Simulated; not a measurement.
Free-standing chains of the atoms of ZrS, named by their start (strip: triangular double chain, ladder: square double chain); atoms and period are relaxed, and energies count from relaxed bulk ZrS (Fm-3m, 17.87 Å³/atom, gap on the mesh 0.00 eV).

Theory: DFT PBE, scalar-relativistic, plane waves, PAW.

Plane waves to 420 eV, a k mesh through Γ of 1×1×14 on the computed 2-atom cell and Gaussian smearing (0.05 eV); collinear spin from starting moments 1.5 0.5 μB.

Start (dimerised chain):

```xyz
2
Lattice="9.0000 0.0000 0.0000 0.0000 9.3000 0.0000 0.0000 0.0000 4.7057" Properties=species:S:1:pos:R:3 pbc="T T T"
Zr    4.5000    4.6500    0.0000
S     4.5000    4.6500    2.1881
```

Give the relaxed structure and its energy.

The free energy falls by 165 meV/atom.

```
excess energy (eV per host atom) : 2.071
period (Å)                       : 4.865
gap on the mesh (eV)             : 0.29
size of the moment (μB per cell) : 2.00
```

Relaxed structure:
```
CELL_PARAMETERS angstrom
9.00000 0.00000 0.00000
0.00000 9.30000 0.00000
0.00000 0.00000 4.86546
ATOMIC_POSITIONS crystal
Zr 0.50000 0.50000 0.98250
S 0.50000 0.50000 0.48250
```

Each run keeps its start's symmetry and one magnetic start, so lower states can exist.

The run took 12 s on 2 threads of AMD EPYC 9R45 96-Core Processor (Zen 5) (shared host), peak memory 0.67 GiB.